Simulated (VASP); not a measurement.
Ti8H4C5 (a cell with a defect): single point with PBE

Crystal: Ti8H4C5 (a cell with a defect).

```
Ti H C
1.0
    -3.09656   -1.78780    4.79488
     3.09656   -1.78780    4.79488
     0.00000    3.57560    4.79488
Ti H C
8 4 5
Direct
  0.75412 0.75567 0.75828
  0.21911 0.25541 0.25826
  0.25847 0.25172 0.75845
  0.75829 0.71689 0.25828
  0.25829 0.75568 0.25411
  0.75829 0.25541 0.71909
  0.74771 0.24528 0.24770
  0.24633 0.74365 0.74631
  0.08222 0.97297 0.97513
  0.47557 0.57898 0.97557
  0.47515 0.97298 0.58219
  0.00206 0.49807 0.50202
  0.49530 0.49518 0.49725
  0.99749 0.99262 0.49749
  0.99727 0.49518 0.99528
  0.50797 0.00518 0.00795
  0.60903 0.10686 0.10901
```

- Program: VASP 6.6.1
- Task: single point
- Functional: PBE
- Potentials or basis: VASP PAW PBE potentials, release 64 (Ti_sv, H, C)
- Cutoff: 520 eV
- k mesh: 2 × 2 × 2
- Occupations: fermi-dirac, width 0.1 eV
- Spin: no spin polarisation

| Quantity | Value |
| --- | --- |
| Pressure | 10.3 GPa |
| Largest force | 0.072 eV/Å |
| Band gap on the k mesh | none (metal or under the smearing width) |

Forces in eV/Å, atoms in the order of the input:
```
Ti  -0.007 -0.010 -0.009
Ti   0.046  0.011  0.033
Ti   0.014 -0.008 -0.049
Ti  -0.034  0.019  0.000
Ti   0.004  0.012 -0.010
Ti   0.014 -0.044  0.033
Ti   0.000 -0.001 -0.012
Ti   0.011 -0.006  0.007
H    0.006  0.007 -0.001
H    0.002 -0.001  0.004
H   -0.003 -0.008 -0.001
H    0.010 -0.006  0.008
C   -0.019  0.018  0.002
C   -0.003  0.001 -0.018
C   -0.025  0.009  0.003
C    0.005 -0.003 -0.059
C   -0.019  0.011  0.069
```

Stress tensor (GPa, compression positive):
```
12.80  0.02  0.01
 0.02 12.82  0.00
 0.01  0.00  5.29
```

Levels at points of the mesh, in eV from the Fermi level:
| k point | band 58 | band 59 | band 60 | band 61 | band 62 | band 63 |
| --- | --- | --- | --- | --- | --- | --- |
| (0.00, 0.00, 0.00) | -0.92 | 0.35 | 0.35 | 0.86 | 0.90 | 0.90 |
| (0.50, 0.00, 0.00) | -0.62 | -0.18 | -0.14 | 0.47 | 0.62 | 0.73 |
| (0.00, 0.50, 0.00) | -0.62 | -0.18 | -0.13 | 0.47 | 0.62 | 0.73 |
| (0.00, 0.00, 0.50) | -0.62 | -0.18 | -0.14 | 0.47 | 0.62 | 0.73 |
| (0.50, 0.50, 0.00) | -0.66 | -0.41 | -0.29 | -0.18 | 0.18 | 0.74 |
| (0.50, 0.00, 0.50) | -0.66 | -0.41 | -0.29 | -0.18 | 0.18 | 0.74 |
| (0.00, 0.50, 0.50) | -0.66 | -0.41 | -0.29 | -0.18 | 0.18 | 0.74 |
| (0.50, 0.50, 0.50) | -0.52 | -0.23 | -0.23 | 0.05 | 0.87 | 0.99 |

It took 2.2 min on 1 thread of Intel(R) Xeon(R) 6975P-C (Granite Rapids), with other jobs on the host, peak memory 0.35 GiB.

Caveat: the k mesh is coarse (spacing up to 0.63 Å⁻¹), so the values aren't converged.
